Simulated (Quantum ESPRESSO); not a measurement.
MgO2:

```
CELL_PARAMETERS angstrom
4.82861 0.00000 0.00000
0.00000 4.82861 0.00000
0.00000 0.00000 4.82861
ATOMIC_POSITIONS crystal
Mg 0.00000 0.00000 0.00000
Mg 0.50000 0.00000 0.50000
Mg 0.50000 0.50000 0.00000
Mg 0.00000 0.50000 0.50000
O 0.58942 0.91058 0.08942
O 0.91058 0.08942 0.58942
O 0.08942 0.58942 0.91058
O 0.41058 0.41058 0.41058
O 0.58942 0.58942 0.58942
O 0.91058 0.41058 0.08942
O 0.08942 0.91058 0.41058
O 0.41058 0.08942 0.91058
```

The cell is a database's computed one.

- Program: Quantum ESPRESSO 7.5
- Task: single point
- Functional: PBE
- Potentials or basis: SSSP 1.3 efficiency PBE
- Cutoff: 748 eV
- Density cutoff: 5987 eV
- k mesh: 6 × 6 × 6
- Occupations: fermi-dirac, width 0.05 eV
- Spin: no spin polarisation

On this cell: pressure 5.1 GPa; largest force 0.031 eV/Å; band gap on the k mesh 3.97 eV, indirect (least direct gap 4.09 eV).

The same run follows on a disturbed copy (atoms moved at random, drawn with an rms of 0.05 Å):

```
Mg O
1.0
     4.82861    0.00000    0.00000
     0.00000    4.82861    0.00000
     0.00000    0.00000    4.82861
Mg O
4 8
Direct
  0.99541 0.99090 0.99111
  0.49758 0.99055 0.49921
  0.49724 0.49242 0.99646
  0.00467 0.50354 0.49738
  0.59328 0.90265 0.08169
  0.90436 0.08847 0.58719
  0.09110 0.58749 0.91509
  0.42535 0.41095 0.39845
  0.58653 0.59499 0.59788
  0.90832 0.42357 0.09816
  0.09119 0.90241 0.41806
  0.41283 0.08459 0.90660
```

Problem. What does the disturbed cell give?

Solution. The energy moves by +15.5 meV/atom; pressure 5.5 GPa; largest force 1.057 eV/Å; band gap on the k mesh 3.64 eV, indirect (least direct gap 3.74 eV).

Forces in eV/Å, atoms in the order of the input:
```
Mg   0.224  0.450  0.435
Mg   0.116  0.430 -0.280
Mg   0.200  0.144 -0.021
Mg  -0.115 -0.418  0.332
O   -0.299  0.195  0.146
O    0.501 -0.084 -0.132
O    0.139  0.041 -0.400
O   -0.344  0.086  0.995
O    0.075 -0.756 -0.724
O   -0.028 -0.827 -0.256
O   -0.314  0.714 -0.289
O   -0.156  0.026  0.194
```

Stress tensor (GPa, compression positive):
```
 5.16  1.20 -0.25
 1.20  5.61 -1.74
-0.25 -1.74  5.70
```

A k mesh can miss the band edges.

Of two timed runs behind this (PBE single point; inputs of 12 atoms), the shorter took 48 s of wall time and the longer 4.1 min, on 2 MPI ranks of Arm Neoverse V2. Launch command: `OMP_NUM_THREADS=1 mpirun -n 2 pw.x -nk 2 -in pw.in > pw.out`. The hosts were shared, so the times are rough.
